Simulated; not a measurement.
Cell and atoms are relaxed with the symmetry kept. Start:

```
Cd I
1.0
     4.23887    0.00000    0.00000
    -2.11944    3.67097    0.00000
     0.00000    0.00000   13.65766
Cd I
2 4
Direct
  0.33333 0.66667 0.99997
  0.66667 0.33333 0.49997
  0.33333 0.66667 0.37327
  0.66667 0.33333 0.87327
  0.00000 0.00000 0.62676
  0.00000 0.00000 0.12676
```

The calculation used DFT PBEsol, scalar-relativistic, plane waves, PAW.

Plane waves to 420 eV, a k mesh through Γ of 9×9×2 on the computed 6-atom cell and Gaussian smearing (0.02 eV); no spin polarisation.

Q: What does it relax to?

A: The volume goes up by 0.40 Å³/atom to 35.82 Å³/atom, and the energy falls by 3.2 meV/atom. Final structure:
```cif
data_structure
_symmetry_space_group_name_H-M 'P6_3mc'
_symmetry_Int_Tables_number 186
_cell_length_a 4.2203
_cell_length_b 4.2203
_cell_length_c 13.9329
_cell_angle_alpha 90.000
_cell_angle_beta 90.000
_cell_angle_gamma 120.000
_cell_volume 214.91
loop_
_atom_site_label
_atom_site_type_symbol
_atom_site_symmetry_multiplicity
_atom_site_Wyckoff_symbol
_atom_site_fract_x
_atom_site_fract_y
_atom_site_fract_z
_atom_site_occupancy
Cd1 Cd 2 b 0.33333 0.66667 0.99999 1
I1 I 2 b 0.33333 0.66667 0.37772 1
I2 I 2 a 0.00000 0.00000 0.62229 1
```

Course of the relaxation (steps run on the plane waves of an earlier cell, and the basis is chosen afresh near the end, so energy and pressure can step there; trial steps that raised the energy were taken back; energies are free energies):

```
step E − E_final (meV/atom) largest force component (eV/Å) P (GPa) V (Å³/atom)
   1                     3.2                           0.202    -0.65        35.42
   2                     2.6                           0.178     0.37        36.04
   3                     0.2                           0.002    -0.04        35.68
   4                     0.1                           0.003    -0.01        35.68
   5                     0.1                           0.001     0.02        35.76
   6                     0.1                           0.001     0.01        35.82
   7                     0.0                           0.001     0.01        35.82
```

  The cell holds layers, and where no dispersion correction was added their binding is poorly described.

Cost: 1 run of about 5.4 core-minutes, on Intel Xeon Platinum 8259CL (Skylake/Cascade Lake) (shared hosts).